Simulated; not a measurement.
Runs of the program on SrCl2. Symmetry: Fm-3m, No. 225, cubic system. The conventional cell has a = 6.977 Å, b = 6.977 Å, c = 6.977 Å, α = 90.00°, β = 90.00°, γ = 90.00°. Sr (site symmetry m-3m) has 8 Cl at 3.02 Å as nearest neighbours. Cl (site symmetry -43m) is surrounded by 4 Sr at 3.02 Å.

```tsv
level	cutoff (eV)	gap on the mesh (eV)	pressure (GPa)
r2SCAN	144	6.00	(c)
PBE	144	5.38	1.0
LDA	143	4.92	-2.8
PBEsol	143	(a)	(b)
```

Alike in all rows: task band structure; potentials or basis all-electron LAPW, scalar-relativistic; no spin polarisation; cell as given; k mesh 7 × 7 × 7; smearing fermi-dirac 0.05 eV; basis error allowed 0.002 eV/atom.

Q: Estimate the missing entries.

A: (a) 5.18; (b) -1.1; (c) 0.3.

A k mesh can miss the band edges, and the runs leave out spin-orbit coupling on Sr.

Cost: 4 timed runs behind this (inputs of 3 atoms) took 4.7 to 5.9 s of wall time each, on 2 threads of Arm Neoverse V2. The hosts were shared, and the program was a development build.
